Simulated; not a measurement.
**Field gradients of TaNO from run to run**

Cell of run 1: an entry of the Crystallography Open Database (COD), taken as it stands.

Space group P2_1/c (No. 14); a = 4.9900, b = 5.0500, c = 5.2000 Å, β = 99.80°.

```csv
site,Wyckoff,site symmetry,x,y,z
Ta,4e,1,0.2940,0.0460,0.2150
N,4e,1,0.4420,0.7440,0.4810
O,4e,1,0.0630,0.3280,0.3460
```

One atom of each set is listed.

Relaxed positions (PBE, cell held):

Ta (0.2938, 0.0456, 0.2159)
N (0.4428, 0.7559, 0.4798)
O (0.0621, 0.3258, 0.3467)

All runs are DFT with the program (plane waves and PAW, scalar-relativistic unless spin–orbit coupling is named, Γ-centred meshes, Fermi–Dirac smearing where given) in this cell.

Run 1: PBE, gradients read without the response of the cores, atoms as given; 420 eV, 5×5×5 k-points, smearing 0.02 eV.
Run 2: PBE, gradients read without the response of the cores, atoms relaxed; 420 eV, 5×5×5 k-points, smearing 0.02 eV.
Run 3: r2SCAN, gradients read without the response of the cores, at the relaxed atoms; 500 eV, 5×5×5 k-points, smearing 0.02 eV.
Run 4: PBE with spin–orbit coupling, gradients read without the response of the cores, at the relaxed atoms; 420 eV, 5×5×5 k-points, smearing 0.02 eV.

Question: What does each run give, and what moves the gradients most?

Answer: 

```
run    Ta V_zz (η)   N V_zz (η)    O V_zz (η)
  1  -13.12 (0.29)  1.07 (0.29)  -3.16 (0.69)
  2  -12.08 (0.77)  1.15 (0.48)  -3.04 (0.88)
  3  -11.90 (0.77)  1.12 (0.52)  -3.20 (0.90)
  4  -12.19 (0.77)  1.14 (0.49)  -3.07 (0.88)
```

V_zz in 10²¹ V/m². Against run 1, the gradient tensors on these sites move by at most 7.30 in run 2 (Ta), 7.25 in run 3 (Ta), 7.35 in run 4 (Ta). Taken one at a time, the positions of the atoms (as given or relaxed) move the tensors on these sites by up to 7.30 (largest principal value of the change, on Ta), the functional (r2SCAN with its higher cutoff) by 0.34 (Ta), spin–orbit coupling by 0.25 (Ta). On Ta V_xx and V_yy change places between runs (or their axes turn by over 50°), so η hides a larger change.

In run 1 the atoms aren't at the calculated equilibrium (largest force 1.6 eV/Å).

Run times: 4 timed runs behind this (inputs of 12 atoms) needed 24 s to 2.6 min of wall time each, on one thread of Intel Xeon Platinum 8175M (Skylake/Cascade Lake). Launch command: `dft run input.yaml --threads 1 --pin off --max-ram 3072MiB --backend cpu --events-out ev --progress --plain --runs-dir out`. The hosts were shared, so the times are rough. The program was a development build.
